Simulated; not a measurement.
Crystal: CrWN2.

```
CELL_PARAMETERS angstrom
1.42846 0.82472 5.32955
-1.42846 0.82472 5.32955
0.00000 -1.64944 5.32955
ATOMIC_POSITIONS crystal
W 0.00161 0.00161 0.00161
Cr 0.16791 0.16791 0.16791
N 0.75263 0.75263 0.75263
N 0.58305 0.58305 0.58305
```

The cell comes from a database or a generator and needn't be the stable form of this composition.

Base run:

```yaml
Program: an electronic-structure code
Functional: LDA
Potentials_or_basis: built-in PAW
Cutoff: "420 eV (not typed: the program's choice for these potentials)"
k_mesh: 11 × 11 × 11
Occupations: fermi-dirac, width 0.05 eV
Spin: collinear spin, ferromagnetic start
Starting_moments: "[0.0, 3.0, 0.0, 0.0] μB"
Hubbard_terms: Cr d U = 2 eV, W d U = 2 eV
```

Its results: band gap on the k mesh none (metal or under the smearing width); pressure -4.7 GPa; net moment 2.98 μB per cell; site moments W +0.07; Cr +2.42; N -0.02, +0.01 μB; largest force 0.748 eV/Å.

Task: The run is repeated on the same cell with these changes: hubbard terms from Cr d U = 2 eV, W d U = 2 eV to Cr d U = 3 eV, W d U = 3 eV. What comes out?

Result: Band gap on the k mesh none (metal or under the smearing width); pressure 1.1 GPa; net moment 3.46 μB per cell; site moments W +0.11; Cr +2.76; N -0.04, -0.00 μB; largest force 0.922 eV/Å.

Caveats: the magnetic or orbital state may not be the lowest; spin-orbit coupling is left out, which moves the levels of the heavy elements; a cell with one magnetic atom can't hold antiferromagnetic order, which such compounds often take; the PAW data sets come from PBE, with cores solved anew for the run's functional, which leaves a small shift of forces and pressure.

Of two timed runs behind this (LDA+U band structure; inputs of 4 atoms), the shorter needed 3.1 min of wall time and the longer 3.9 min, on 2 threads of Intel Xeon Platinum 8488C (Sapphire Rapids). Launch command: `dft run input.yaml --threads 2 --pin off --max-ram 5632MiB --backend cpu --events-out ev --progress --plain --runs-dir out`. The hosts were shared, and the program was a development build.
